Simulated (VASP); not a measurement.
Wanted: the native input for a VASP 6.6.1 run.

* Task: relaxation of cell and atoms
* Functional: PBEsol
* Potentials or basis: VASP PAW PBE potentials, release 64 (Ta_pv, F)
* Cutoff: 600 eV
* k mesh: 5 × 5 × 5
* Occupations: fermi-dirac, width 0.05 eV
* Spin: no spin polarisation
* Target pressure: 30 GPa
* Further INCAR settings: ALGO = Normal; EDIFF = 1e-06; IBRION = 2; EDIFFG = -0.01; NSW = 40; ISIF = 3
* Target pressure: 30 GPa

The structure of TaF3 lies in POSCAR:

```
TaF3
1.0
    3.9012000000      0.0000000000      0.0000000000
    0.0000000000      3.9012000000      0.0000000000
    0.0000000000      0.0000000000      3.9012000000
Ta F
1 3
Direct
    0.0000000000      0.0000000000      0.0000000000
    0.0000000000      0.0000000000      0.5000000000
    0.0000000000      0.5000000000      0.0000000000
    0.5000000000      0.0000000000      0.0000000000
```

One way to write it, as run:

INCAR

```
PREC = Accurate ; ENCUT = 600
EDIFF = 1E-6 ; ISMEAR = -1
SIGMA = 0.05 ; LREAL = F
LASPH = T ; NELM = 80
ALGO = Normal ; ISIF = 3
LWAVE = F ; LCHARG = F
GGA = PS ; IBRION = 2
NSW = 40 ; EDIFFG = -0.01
PSTRESS = 300
```

KPOINTS

```
regular mesh
0
Gamma
  5 5 5
```

Potentials or basis: VASP PAW PBE potentials, release 64 (Ta_pv, F).

Launch:

```bash
$ cat potpaw_PBE.64/Ta_pv/POTCAR potpaw_PBE.64/F/POTCAR > POTCAR
$ mpirun -np 1 vasp_std > vasp.out
```

Results of the run:

```yaml
Relaxed_volume: 14.25 Å³/atom
Relaxed_cell: a = 3.849 Å, b = 3.849 Å, c = 3.849 Å, α = 90.00°, β = 90.00°, γ = 90.00°
Space_group_after_relaxing_to_0.05_Å: Pm-3m (No. 221)
Energy_change_on_relaxing_the_enthalpy_is_what_falls: +93.8 meV/atom
Ionic_steps: 4
Pressure_after_relaxing: 30.0 GPa
Band_gap_on_the_k_mesh: none (metal or under the smearing width)
```

Caveat: the cell is relaxed towards a set pressure, so the enthalpy falls and the energy may rise; the PAW data sets were made with another functional, which shifts forces and pressure a little.

Wall time 27 s on 1 thread of Intel(R) Xeon(R) Platinum 8488C (Sapphire Rapids) (shared host), peak memory 0.19 GiB.
